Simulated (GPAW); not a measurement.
Mn3GaC in GPAW: convergence with plane-wave cutoff (eV)

Input of the first run (plane-wave cutoff (eV) 300); the others differ in this setting and in those tied to it:

The input run.py:

```python
from ase.dft.bandgap import bandgap
from ase.io import read, write
from ase.units import GPa
from gpaw import GPAW, PW

atoms = read('Mn3GaC.xyz')
atoms.set_initial_magnetic_moments([0.0, 4.0, 4.0, 4.0, 0.0])

calc = GPAW(mode=PW(300),
            xc='LDA',
            kpts={'size': (4, 4, 4), 'gamma': True},
            occupations={'name': 'fermi-dirac', 'width': 0.05},
            nbands=46,
            convergence={'density': 1e-05, 'energy': 1e-05},
            maxiter=100,
            txt='gpaw.txt')
atoms.calc = calc
energy = atoms.get_potential_energy()
forces = atoms.get_forces()
stress = atoms.get_stress()
calc.write('gs.gpw')
write('result.traj', atoms)
print(f'Energy: {energy:.6f} eV')
print('Forces (eV/A):')
print(forces.round(4))
print('Stress (GPa):', (stress / GPa).round(3))
print('Moments:', calc.get_magnetic_moments().round(3))
print('Fermi level:', round(calc.get_fermi_level(), 4), 'eV')
print(f'Gap: {bandgap(calc)[0]:.4f} eV, direct: {bandgap(calc, direct=True)[0]:.4f} eV')
```

The input Mn3GaC.xyz:

```xyz
5
Lattice="3.8960000000 0.0000000000 0.0000000000 0.0000000000 3.8960000000 0.0000000000 0.0000000000 0.0000000000 3.8960000000" Properties=species:S:1:pos:R:3 pbc="T T T"
Ga     0.0000000000      0.0000000000      0.0000000000
Mn     1.9480000000      1.9480000000      0.0000000000
Mn     1.9480000000      0.0000000000      1.9480000000
Mn     0.0000000000      1.9480000000      1.9480000000
C      1.9480000000      1.9480000000      1.9480000000
```

Potentials or basis: the program's PAW data sets (release 1.2.1) made for this functional, pw.

Run with:

```bash
$ OMP_NUM_THREADS=1 python run.py
```

Hardware: 1 thread of Arm Neoverse V2, with other jobs on the host.

Task: The values tried are 300, 350, 400, 500, 600, 700, 800, 1000, 1200, loosest first. From which on does the pressure stay within 0.1 GPa of the tightest run that finished?

Result: From 600 on.

| plane-wave cutoff (eV) | energy less the tightest run, at zero smearing (meV/atom) | pressure (GPa) | largest site moment (μB) | SCF cycles | CPU time (s) | peak memory (GiB) |
| --- | --- | --- | --- | --- | --- | --- |
| 300 | 186.48 | -33.48 | 1.41 | 15 | 18 | 0.15 |
| 350 | 73.94 | -29.39 | 1.42 | 14 | 26 | 0.16 |
| 400 | 29.08 | -27.14 | 1.42 | 15 | 28 | 0.17 |
| 500 | 6.24 | -25.38 | 1.42 | 15 | 40 | 0.18 |
| 600 | 4.53 | -25.16 | 1.42 | 15 | 49 | 0.21 |
| 700 | 3.77 | -25.21 | 1.42 | 15 | 54 | 0.22 |
| 800 | 2.55 | -25.24 | 1.42 | 15 | 72 | 0.25 |
| 1000 | 0.65 | -25.21 | 1.42 | 15 | 99 | 0.3 |
| 1200 | 0.00 | -25.17 | 1.42 | 15 | 100 | 0.35 |

Against the tightest run, the energy stays within 1 meV/atom from 1000 on; the largest site moment stays within 0.02 μB from 300 on. The tightest run that finished is the yardstick and may itself not be fully converged.

Caveat, for the tightest run too: the k mesh is coarse (spacing up to 0.40 Å⁻¹), so the values aren't converged; so large a pressure means that the cell lies far from this level's equilibrium, or that cutoff or potentials fall short.
